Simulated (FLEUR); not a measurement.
# Nb (Im-3m) in FLEUR: a series of runs, part 2 of 2

FLEUR MaX-R8.1 (later development tree).

### Step 6. Equation of state, PBEsol, 19.17 Å³/atom (volume scaled by 1.04)

inp.xml

```xml
<?xml version="1.0" encoding="UTF-8" standalone="no"?>
<fleurInput fleurInputVersion="0.39">
   <comment>
      Nb                                                                                                  
   </comment>
   <calculationSetup>
      <cutoffs Kmax="4.1" Gmax="12.7" GmaxXC="12.7" numbands="0"/>
      <scfLoop itmax="60" minDistance="0.00001" maxIterBroyd="15" imix="Anderson" alpha="0.05" precondParam="0.0" spinf="2.0" sdNocoIR="T"/>
      <coreElectrons ctail="T" frcor="F" kcrel="0" coretail_lmax="0"/>
      <xcFunctional name="PBEs" relativisticCorrections="F"/>
      <magnetism jspins="1"/>
      <soc l_soc="F" theta="0.0" phi="0.0" spav="F"/>
      <expertModes spex="0" secvar="F"/>
      <geometryOptimization l_f="F" forcealpha="1.0" forcemix="BFGS" epsdisp="0.00001" epsforce="0.00001"/>
      <ldaU l_linMix="F" mixParam="0.05" spinf="1.0"/>
   </calculationSetup>
   <cell>
      <bzIntegration valenceElectrons="13.0" mode="hist" fermiSmearingEnergy="0.00183747">
         <kPointListSelection listName="default-1"/>
         <!-- k-points included here -->
         <xi:include xmlns:xi="http://www.w3.org/2001/XInclude" href="kpts.xml"> </xi:include>
      </bzIntegration>
      <!-- symmetry operations included here -->
      <xi:include xmlns:xi="http://www.w3.org/2001/XInclude" href="sym.xml"> </xi:include>
      <bulkLattice scale="1.0131594038">
         <bravaisMatrix>
            <row-1>   -3.1444097850281700     3.1444097850281700     3.1444097850281700</row-1>
            <row-2>    3.1444097850281700    -3.1444097850281700     3.1444097850281700</row-2>
            <row-3>    3.1444097850281700     3.1444097850281700    -3.1444097850281700</row-3>
         </bravaisMatrix>
      </bulkLattice>
   </cell>
   <atomSpecies>
      <species name="Niobium (Nb)" element="Nb" atomicNumber="41">
         <mtSphere radius="2.47" gridPoints="833" logIncrement="0.015"/>
         <atomicCutoffs lmax="10" lnonsphr="8"/>
         <electronConfig flipSpins="F">
            <coreConfig>(1s1/2) (2s1/2) (2p1/2) (2p3/2) (3s1/2) (3p1/2) (3p3/2) (3d3/2) (3d5/2)</coreConfig>
            <valenceConfig>(4s1/2) (4p1/2) (4p3/2) (5s1/2) (4d3/2) (4d5/2)</valenceConfig>
            <stateOccupation state="(5s1/2)" spinUp="0.500000" spinDown="0.500000"/>
            <stateOccupation state="(4d3/2)" spinUp="0.800000" spinDown="0.800000"/>
            <stateOccupation state="(4d5/2)" spinUp="1.200000" spinDown="1.200000"/>
         </electronConfig>
         <energyParameters s="5" p="5" d="4" f="4"/>
         <lo type="SCLO" l="0" n="4" eDeriv="0"/>
         <lo type="SCLO" l="1" n="4" eDeriv="0"/>
         <lo type="SCLO" l="1" n="4" eDeriv="1"/>
         <lo type="SCLO" l="2" n="4" eDeriv="2"/>
         <lo type="SCLO" l="3" n="4" eDeriv="2"/>
      </species>
   </atomSpecies>
   <atomGroups>
      <atomGroup species="Niobium (Nb)">
         <relPos label="                   1">.0000000000 .0000000000 .0000000000</relPos>
         <force calculate="T" relaxXYZ="TTT"/>
      </atomGroup>
   </atomGroups>
   <output dos="F" band="F" slice="F">
      <checks vchk="F" cdinf="F"/>
      <bandDOS minEnergy="-.5*Htr" maxEnergy="0.5*Htr" sigma="0.015" storeEVData="T"/>
      <vacuumDOS vacdos="F" integ="F" star="F" nstars="0" locx1="0.0" locy1="0.0" locx2="0.0" locy2="0.0" nstm="0" tworkf="0.0"/>
      <unfoldingBand unfoldBand="F" supercellX="1" supercellY="1" supercellZ="1"/>
      <plotting iplot="0" polar="F">
         <plot TwoD="T" vec1="  1.0  0.0  0.0" vec2="  0.0  1.0  0.0" vec3="  0.0  0.0  1.0" zero="  0.0  0.0  0.0" file="plot"/>
      </plotting>
      <chargeDensitySlicing numkpt="0" minEigenval="0.0" maxEigenval="0.0" nnne="0" pallst="F"/>
      <specialOutput eonly="F"/>
      <moessbauerParams electricFieldGradient="T" isomerShift="T" coreHyperfine="T" valenceHyperfine="T"/>
      <magneticCircularDichroism mcd="F" energyLo="-10.0" energyUp="0.0"/>
   </output>
  <!-- We include the file relax.xml here to enable relaxations (see documentation) -->
  <xi:include xmlns:xi="http://www.w3.org/2001/XInclude" href="relax.xml"> <xi:fallback/> </xi:include>
</fleurInput>
```

Potentials or basis: all-electron, FLAPW.

On the command line:

```
> inpgen -f crystal.txt -profile fastHighL
> # inp.xml edited to the form shown
> fleur_MPI
```

It took 11 s on 1 thread of Arm Neoverse V1, shared host; peak memory 0.09 GiB.

Results (log left out):

```yaml
Free_energy: -103903.5000 eV
Band_gap_on_the_k_mesh: none (metal or under the smearing width)
Valence_electrons_inside_the_program's_atomic_spheres: Nb 10.85 (radii Nb 2.47 bohr)
```

### Step 7. Equation of state, PBEsol, 19.53 Å³/atom (volume scaled by 1.06)

Edit inp.xml of step 6 so:

```diff
@@ -24,3 +24,3 @@
       <xi:include xmlns:xi="http://www.w3.org/2001/XInclude" href="sym.xml"> </xi:include>
-      <bulkLattice scale="1.0131594038">
+      <bulkLattice scale="1.0196128224">
          <bravaisMatrix>
```

On the command line:

```
> inpgen -f crystal.txt -profile fastHighL
> # inp.xml edited to the form shown
> fleur_MPI
```

Run time: 11 s. Hardware: 1 thread of Arm Neoverse V1, shared host; peak memory 0.09 GiB.

Results (log left out):

| Property | Result |
| --- | --- |
| Free energy | -103903.4662 eV |
| Band gap on the k mesh | none (metal or under the smearing width) |
| Valence electrons inside the program's atomic spheres | Nb 10.82 (radii Nb 2.47 bohr) |

### Step 8. Equation of state, PBEsol

This step only gathers the single runs of the series.

Results:

```
Equilibrium volume                      : 17.59 Å³/atom
Bulk modulus                            : 181 GPa
Pressure derivative of the bulk modulus : 3.3 (rough: it moves with the points fitted)
```

Energy against volume, from the lowest point:
```csv
volume (Å³/atom),energy (meV/atom)
17.322,2.06
17.691,0.00
18.428,20.65
19.165,69.93
19.534,103.76
```

### Step 9. Band structure, PBEsol, spin-orbit coupling, no magnetisation

Edit inp.xml of step 7 so:

```diff
@@ -6,3 +6,3 @@
    <calculationSetup>
-      <cutoffs Kmax="4.1" Gmax="12.7" GmaxXC="12.7" numbands="0"/>
+      <cutoffs Kmax="4.1" Gmax="12.7" GmaxXC="12.7" numbands="all"/>
       <scfLoop itmax="60" minDistance="0.00001" maxIterBroyd="15" imix="Anderson" alpha="0.05" precondParam="0.0" spinf="2.0" sdNocoIR="T"/>
@@ -11,3 +11,3 @@
       <magnetism jspins="1"/>
-      <soc l_soc="F" theta="0.0" phi="0.0" spav="F"/>
+      <soc l_soc="T" theta="0.0" phi="0.0" spav="F"/>
       <expertModes spex="0" secvar="F"/>
@@ -24,3 +24,3 @@
       <xi:include xmlns:xi="http://www.w3.org/2001/XInclude" href="sym.xml"> </xi:include>
-      <bulkLattice scale="1.0196128224">
+      <bulkLattice scale="1.0">
          <bravaisMatrix>
@@ -34,3 +34,3 @@
       <species name="Niobium (Nb)" element="Nb" atomicNumber="41">
-         <mtSphere radius="2.47" gridPoints="833" logIncrement="0.015"/>
+         <mtSphere radius="2.52" gridPoints="833" logIncrement="0.015"/>
          <atomicCutoffs lmax="10" lnonsphr="8"/>
```

crystal.txt

```
Nb
&input cartesian=F /
-1.6639500000  1.6639500000  1.6639500000
1.6639500000  -1.6639500000  1.6639500000
1.6639500000  1.6639500000  -1.6639500000
1.8897261246
1.0 1.0 1.0

1
41 0.0000000000  0.0000000000  0.0000000000

&soc 0.0 0.0 /
&kpt div1=8 div2=8 div3=8 gamma=T /
```

inp.xml (bands)

```
<?xml version="1.0" encoding="UTF-8" standalone="no"?>
<fleurInput fleurInputVersion="0.39">
   <comment>
      Nb                                                                                                  
   </comment>
   <calculationSetup>
      <cutoffs Kmax="4.1" Gmax="12.7" GmaxXC="12.7" numbands="all"/>
      <scfLoop itmax="60" minDistance="0.00001" maxIterBroyd="15" imix="Anderson" alpha="0.05" precondParam="0.0" spinf="2.0" sdNocoIR="T"/>
      <coreElectrons ctail="T" frcor="F" kcrel="0" coretail_lmax="0"/>
      <xcFunctional name="PBEs" relativisticCorrections="F"/>
      <magnetism jspins="1"/>
      <soc l_soc="T" theta="0.0" phi="0.0" spav="F"/>
      <expertModes spex="0" secvar="F"/>
      <geometryOptimization l_f="F" forcealpha="1.0" forcemix="BFGS" epsdisp="0.00001" epsforce="0.00001"/>
      <ldaU l_linMix="F" mixParam="0.05" spinf="1.0"/>
   </calculationSetup>
   <cell>
      <bzIntegration valenceElectrons="13.0" mode="hist" fermiSmearingEnergy="0.00183747">
         <kPointListSelection listName="path-1"/>
         <!-- k-points included here -->
         <xi:include xmlns:xi="http://www.w3.org/2001/XInclude" href="kpts.xml"> </xi:include>
      </bzIntegration>
      <!-- symmetry operations included here -->
      <xi:include xmlns:xi="http://www.w3.org/2001/XInclude" href="sym.xml"> </xi:include>
      <bulkLattice scale="1.0">
         <bravaisMatrix>
            <row-1>   -3.1444097850281700     3.1444097850281700     3.1444097850281700</row-1>
            <row-2>    3.1444097850281700    -3.1444097850281700     3.1444097850281700</row-2>
            <row-3>    3.1444097850281700     3.1444097850281700    -3.1444097850281700</row-3>
         </bravaisMatrix>
      </bulkLattice>
   </cell>
   <atomSpecies>
      <species name="Niobium (Nb)" element="Nb" atomicNumber="41">
         <mtSphere radius="2.52" gridPoints="833" logIncrement="0.015"/>
         <atomicCutoffs lmax="10" lnonsphr="8"/>
         <electronConfig flipSpins="F">
            <coreConfig>(1s1/2) (2s1/2) (2p1/2) (2p3/2) (3s1/2) (3p1/2) (3p3/2) (3d3/2) (3d5/2)</coreConfig>
            <valenceConfig>(4s1/2) (4p1/2) (4p3/2) (5s1/2) (4d3/2) (4d5/2)</valenceConfig>
            <stateOccupation state="(5s1/2)" spinUp="0.500000" spinDown="0.500000"/>
            <stateOccupation state="(4d3/2)" spinUp="0.800000" spinDown="0.800000"/>
            <stateOccupation state="(4d5/2)" spinUp="1.200000" spinDown="1.200000"/>
         </electronConfig>
         <energyParameters s="5" p="5" d="4" f="4"/>
         <lo type="SCLO" l="0" n="4" eDeriv="0"/>
         <lo type="SCLO" l="1" n="4" eDeriv="0"/>
         <lo type="SCLO" l="1" n="4" eDeriv="1"/>
         <lo type="SCLO" l="2" n="4" eDeriv="2"/>
         <lo type="SCLO" l="3" n="4" eDeriv="2"/>
      </species>
   </atomSpecies>
   <atomGroups>
      <atomGroup species="Niobium (Nb)">
         <relPos label="                   1">.0000000000 .0000000000 .0000000000</relPos>
         <force calculate="T" relaxXYZ="TTT"/>
      </atomGroup>
   </atomGroups>
   <output dos="F" band="T" slice="F">
      <checks vchk="F" cdinf="F"/>
      <bandDOS minEnergy="-.5*Htr" maxEnergy="0.5*Htr" sigma="0.015" storeEVData="T"/>
      <vacuumDOS vacdos="F" integ="F" star="F" nstars="0" locx1="0.0" locy1="0.0" locx2="0.0" locy2="0.0" nstm="0" tworkf="0.0"/>
      <unfoldingBand unfoldBand="F" supercellX="1" supercellY="1" supercellZ="1"/>
      <plotting iplot="0" polar="F">
         <plot TwoD="T" vec1="  1.0  0.0  0.0" vec2="  0.0  1.0  0.0" vec3="  0.0  0.0  1.0" zero="  0.0  0.0  0.0" file="plot"/>
      </plotting>
      <chargeDensitySlicing numkpt="0" minEigenval="0.0" maxEigenval="0.0" nnne="0" pallst="F"/>
      <specialOutput eonly="F"/>
      <moessbauerParams electricFieldGradient="T" isomerShift="T" coreHyperfine="T" valenceHyperfine="T"/>
      <magneticCircularDichroism mcd="F" energyLo="-10.0" energyUp="0.0"/>
   </output>
  <!-- We include the file relax.xml here to enable relaxations (see documentation) -->
  <xi:include xmlns:xi="http://www.w3.org/2001/XInclude" href="relax.xml"> <xi:fallback/> </xi:include>
</fleurInput>
```

Potentials or basis: all-electron, FLAPW.

On the command line:

```
> inpgen -f crystal.txt -profile fastHighL
> # inp.xml edited to the form shown
> fleur_MPI
> fleur_MPI   # second run, on inp.xml (bands)
```

Run time: 4.6 min. Hardware: 1 thread of Arm Neoverse V1, shared host; peak memory 0.15 GiB.

The run converged. Its results:

- Free energy: -103903.6883 eV
- Band gap along the path: none (metal or under the smearing width)
- Valence electrons inside the program's atomic spheres: Nb 11.06 (radii Nb 2.52 bohr)

Levels at the corners of the path, in eV from the Fermi level:
```
point  band 9  band 10  band 11  band 12  band 13  band 14  band 15  band 16
    Γ   -5.77    -5.77     0.44     0.44     0.44     0.44     0.55     0.55
    H   -3.49    -3.49    -3.49    -3.49     5.54     5.54     5.54     5.54
    N   -3.52    -3.52    -1.49    -1.49     2.31     2.31     3.33     3.33
    Γ   -5.77    -5.77     0.44     0.44     0.44     0.44     0.55     0.55
    P   -1.06    -1.06    -0.91    -0.91    -0.91    -0.91     4.13     4.13
    H   -3.49    -3.49    -3.49    -3.49     5.54     5.54     5.54     5.54
    P   -1.06    -1.06    -0.91    -0.91    -0.91    -0.91     4.13     4.13
    N   -3.52    -3.52    -1.49    -1.49     2.31     2.31     3.33     3.33
```

Core levels (eV from the Fermi level):
```tsv
atom	levels
1 Nb	1s1/2 -18783.6, 2s1/2 -2623.5, 2p1/2 -2407.7, 2p3/2 -2312.0, 3s1/2 -434.0, 3p1/2 -352.7, 3p3/2 -337.2, 3d3/2 -193.7, 3d5/2 -190.8
```

### Step 10. Comparison with measurements

Step 8. Against the measured bulk modulus of Nb, 169 GPa (quoted in “Pressure effects on the electronic structure and superconductivity of (TaNb)0.67(HfZrTi)0.33 high entropy alloy”, 2019, arxiv:1910.08312), the calculated 181 GPa is off by +7.1 %. The fit is for a static lattice scaled at fixed shape and fixed fractional positions.
